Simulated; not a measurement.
Where the states of CrCl2 lie

```cif
data_structure
_symmetry_space_group_name_H-M 'P 1'
_symmetry_Int_Tables_number 1
_cell_length_a 5.9740
_cell_length_b 6.6240
_cell_length_c 3.4880
_cell_angle_alpha 90.000
_cell_angle_beta 90.000
_cell_angle_gamma 90.000
_cell_volume 138.03
loop_
_atom_site_label
_atom_site_type_symbol
_atom_site_fract_x
_atom_site_fract_y
_atom_site_fract_z
_atom_site_occupancy
Cr1 Cr 0.00000 0.00000 0.00000 1
Cr2 Cr 0.50000 0.50000 0.50000 1
Cl1 Cl 0.27800 0.36200 0.00000 1
Cl2 Cl 0.72200 0.63800 0.00000 1
Cl3 Cl 0.77800 0.13800 0.50000 1
Cl4 Cl 0.22200 0.86200 0.50000 1
```

The runs use the primitive cell with vectors (5.974, 0.000, 0.000), (0.000, 6.624, 0.000), (0.000, 0.000, 3.488) Å, to which the k mesh refers.

The conventional cell has a = 5.974 Å, b = 6.624 Å, c = 3.488 Å, α = 90.00°, β = 90.00°, γ = 90.00°. Cr (atom 1) is surrounded by 4 Cl at 2.37 Å. Cl (atom 3) is surrounded by 2 Cr at 2.37 Å.

The cell is COD entry 9009085, as deposited and not checked against the literature; nothing was relaxed.

Semilocal functionals without U often leave such compounds metallic or with too small a gap, and the real magnetic order may differ.

Runs of this kind can end on a higher state of the open shell or of the magnetic order, so this needn't be the ground state of the method.

Method: DFT, PBE, all-electron LAPW, scalar-relativistic.

Sampling and basis: a Γ-centred 5×5×9 k mesh, Fermi–Dirac smearing of 0.08 eV, basis error target 0.5 meV/atom, spin-polarised from start moments Cr1 3, Cr2 3 μB, ending with a cell moment of 8.00 μB.

States per eV and cell, averaged over 0.4 eV, from -7.0 to 6.0 eV, with energies (bin centres) from the valence-band top; empty bins are left out. The partial columns, the largest 4 alone, are projections on Löwdin-orthogonalised atomic shells (those that the program's projection atoms carry: the occupied ones and, for some elements, an empty d or f shell; other empty shells have no column), summed over atoms of an element and both spins. Weights on diffuse s and p shells depend on that basis and aren't pure angular character.

| E (eV) | spin-up | spin-down | Cl 3p | Cr 3d | Cr 4s | Cl 3s |
| --- | --- | --- | --- | --- | --- | --- |
| -6.9 | 0.16 | 0.00 | 0.12 | 0.02 | 0.02 | 0.01 |
| -6.5 | 2.51 | 0.19 | 2.08 | 0.24 | 0.30 | 0.05 |
| -6.1 | 2.16 | 3.14 | 4.32 | 0.39 | 0.45 | 0.09 |
| -5.7 | 2.77 | 2.09 | 4.22 | 0.45 | 0.10 | 0.04 |
| -5.3 | 4.74 | 3.43 | 7.00 | 0.97 | 0.08 | 0.03 |
| -4.9 | 3.44 | 4.06 | 6.28 | 1.03 | 0.08 | 0.04 |
| -4.5 | 4.44 | 4.37 | 7.58 | 1.07 | 0.06 | 0.04 |
| -4.1 | 4.11 | 5.04 | 8.19 | 0.82 | 0.04 | 0.03 |
| -3.7 | 4.97 | 4.16 | 8.39 | 0.67 | 0.01 | 0.02 |
| -3.3 | 0.70 | 3.51 | 4.05 | 0.14 | 0.00 | 0.00 |
| -2.1 | 0.08 | 0.00 | 0.01 | 0.07 | 0.00 | 0.00 |
| -1.7 | 2.25 | 0.00 | 0.23 | 1.95 | 0.04 | 0.01 |
| -1.3 | 7.60 | 0.00 | 0.46 | 7.03 | 0.03 | 0.01 |
| -0.9 | 5.07 | 0.00 | 0.79 | 4.12 | 0.05 | 0.03 |
| -0.5 | 4.56 | 0.00 | 0.69 | 3.59 | 0.12 | 0.09 |
| -0.1 | 0.45 | 0.00 | 0.09 | 0.31 | 0.03 | 0.01 |
| 0.7 | 4.17 | 0.00 | 1.19 | 2.76 | 0.00 | 0.11 |
| 1.1 | 0.83 | 0.36 | 0.25 | 0.85 | 0.02 | 0.03 |
| 1.5 | 0.00 | 1.63 | 0.07 | 1.45 | 0.04 | 0.00 |
| 1.9 | 0.00 | 5.23 | 0.19 | 4.74 | 0.07 | 0.05 |
| 2.3 | 0.00 | 8.92 | 0.50 | 7.98 | 0.12 | 0.10 |
| 2.7 | 0.00 | 6.42 | 0.65 | 5.37 | 0.15 | 0.10 |
| 3.1 | 0.04 | 2.44 | 0.33 | 1.96 | 0.09 | 0.04 |
| 3.5 | 0.16 | 0.00 | 0.02 | 0.01 | 0.10 | 0.03 |
| 3.9 | 0.33 | 0.00 | 0.04 | 0.01 | 0.19 | 0.05 |
| 4.3 | 1.06 | 0.08 | 0.12 | 0.04 | 0.48 | 0.08 |
| 4.7 | 2.42 | 0.27 | 0.29 | 0.08 | 1.06 | 0.14 |
| 5.1 | 1.81 | 0.83 | 0.20 | 0.07 | 0.73 | 0.09 |
| 5.5 | 1.95 | 2.06 | 0.21 | 0.10 | 0.78 | 0.09 |
| 5.9 | 1.99 | 2.52 | 0.23 | 0.09 | 0.81 | 0.07 |

(1) Which of the resolved shells contributes most in the top eV of the valence band?

(2) Where is the centre of the filled Cr 3d states between -14 eV and the top of the filled states?

## Answers

(1) Cr 3d, with 80 % of all states there; Cl 3p follows with 16 %.

(2) -2.00 eV from the valence-band top.

Time and hardware: the run behind this (6 atoms in its input) took 2.1 min (wall time) on 2 threads (processor not recorded). The program was a development build.
